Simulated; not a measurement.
A relaxed cell of ZrO2 is given with its symmetry left out. It was relaxed at this level from a cell as deposited in COD.

Level of theory: DFT PBE, scalar-relativistic, plane waves, PAW. Cutoff 420 eV, Γ-centred mesh, Gaussian smearing, no spin polarisation.

```
Zr O
1.0
     5.32314    0.00000    0.00000
     0.00000    5.09796    0.00000
     0.00000    0.00000    5.12808
Zr O
4 8
Cartesian
  5.1606 1.1939 3.8473
  0.1625 3.9040 1.2833
  2.4990 3.9040 3.8473
  2.8241 1.1939 1.2833
  3.3823 2.2162 4.5908
  1.9408 2.8817 2.0267
  0.7208 2.8817 4.5908
  4.6024 2.2162 2.0267
  4.1185 4.9205 5.1206
  1.2047 0.1775 2.5566
  1.4569 0.1775 5.1206
  3.8662 4.9205 2.5566
```

Energies over the elements count from the elements' standard structures at the same level (O₂ as a molecule), with no fitted energy shifts.

(1) Find its symmetry and describe it.

(2) How far does it lie from the elements in energy?

(3) Is it a metal?

Answers

(1) Pca2_1 (No. 29). Conventional cell: a = 5.323 Å, b = 5.098 Å, c = 5.128 Å. Around Zr lie 7 O at 2.04–2.30 Å; O on its first site is surrounded by 3 Zr at 2.04–2.18 Å; around O on its second site lie 2 Zr at 2.14 Å and 2 Zr at 2.29–2.30 Å.

(2) −3.397 eV/atom. Whether it is stable depends on the other phases of the system, which aren't compared here.

(3) No, the gap on the 4×6×6 mesh is 3.86 eV.

The last run used a 4×6×6 mesh (in the run's order of axes) for its 12-atom cell and Gaussian smearing of 0.02 eV. Kohn–Sham gaps at this level usually fall short of measured ones. A structure relaxed within its symmetry needn't be a true minimum.

Wall time of the runs with 12 atoms in the input, where recorded: PBE single point, 11 s; PBE cell relaxation (2 runs), 88 to 92 s each. They ran on one thread of Intel Xeon Platinum 8488C (Sapphire Rapids). Launch command: `dft run input.yaml --threads 1 --pin off --max-ram 2560MiB --backend cpu --events-out ev --progress --plain --runs-dir out`. This isn't a like-for-like benchmark. The hosts were shared with other jobs. The program was a development build.
